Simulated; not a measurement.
Al2O3:

```
Al O
1.0
     4.43348   -2.86990    0.00000
     4.43348    2.86990    0.00000
    -2.18855    0.00000    4.65786
Al O
4 6
Direct
  0.74202 0.92725 0.41896
  0.25798 0.07275 0.58104
  0.92725 0.74202 0.91896
  0.07275 0.25798 0.08104
  0.39269 0.18062 0.35495
  0.95736 0.04264 0.25000
  0.81938 0.60731 0.14505
  0.60731 0.81938 0.64505
  0.04264 0.95736 0.75000
  0.18062 0.39269 0.85495
```

The cell comes from a database or a generator and needn't be the stable form of this composition.

| Item | Value |
| --- | --- |
| Program | unnamed code |
| Task | relaxation of cell and atoms |
| Functional | LDA |
| Potentials or basis | built-in PAW |
| Cutoff | 420 eV (not typed: the program's choice for these potentials) |
| k mesh | 6 × 6 × 6 |
| Occupations | fermi-dirac, width 0.05 eV |
| Spin | no spin polarisation |

At the start: volume 11.85 Å³/atom.

Question: Where does the relaxation end?

Answer: It ends after 10 steps and the volume is 11.34 Å³/atom (-4.3 %); space group C2/c (No. 15, to 0.05 Å).

Step by step:
```tsv
step	energy change (eV)	largest force (eV/Å)	volume (Å³)
1	0.0000	0.3732	118.53
2	-0.0952	0.2287	116.17
3	-0.1523	0.0324	113.19
4	-0.1521	0.0272	113.39
5	-0.1512	0.0269	113.79
6	-0.1515	0.0273	113.75
7	-0.1516	0.0031	113.74
8	-0.1309	0.0026	113.74
9	-0.1330	0.0031	113.44
10	-0.1312	0.0031	113.44
```

Final structure:
```
CELL_PARAMETERS angstrom
4.33001 -2.84512 0.03071
4.33001 2.84512 0.03071
-2.10521 0.00000 4.58899
ATOMIC_POSITIONS crystal
Al 0.74339 0.92669 0.41937
Al 0.25661 0.07331 0.58063
Al 0.92669 0.74339 0.91937
Al 0.07331 0.25661 0.08063
O 0.39512 0.17676 0.34936
O 0.95761 0.04239 0.25000
O 0.82324 0.60488 0.15064
O 0.60488 0.82324 0.65064
O 0.04239 0.95761 0.75000
O 0.17676 0.39512 0.84936
```

Caveat: the plane-wave basis is chosen anew once the cell has moved, so the energies of steps on either side of that aren't comparable; the pressure holds a Pulay correction of +0.9 GPa for the finite cutoff; the PAW data sets come from PBE, with cores solved anew for the run's functional, which leaves a small shift of forces and pressure.

Time and hardware: the LDA cell relaxation behind this (10 atoms in its input) took 51 s of wall time on 4 threads of Arm Neoverse V1, with a peak memory of 0.48 GiB. Command: `dft run input.yaml --threads 4 --pin off --max-ram 11264MiB --backend cpu --events-out ev --progress --plain --runs-dir out`. The host was shared, and the program was a development build.
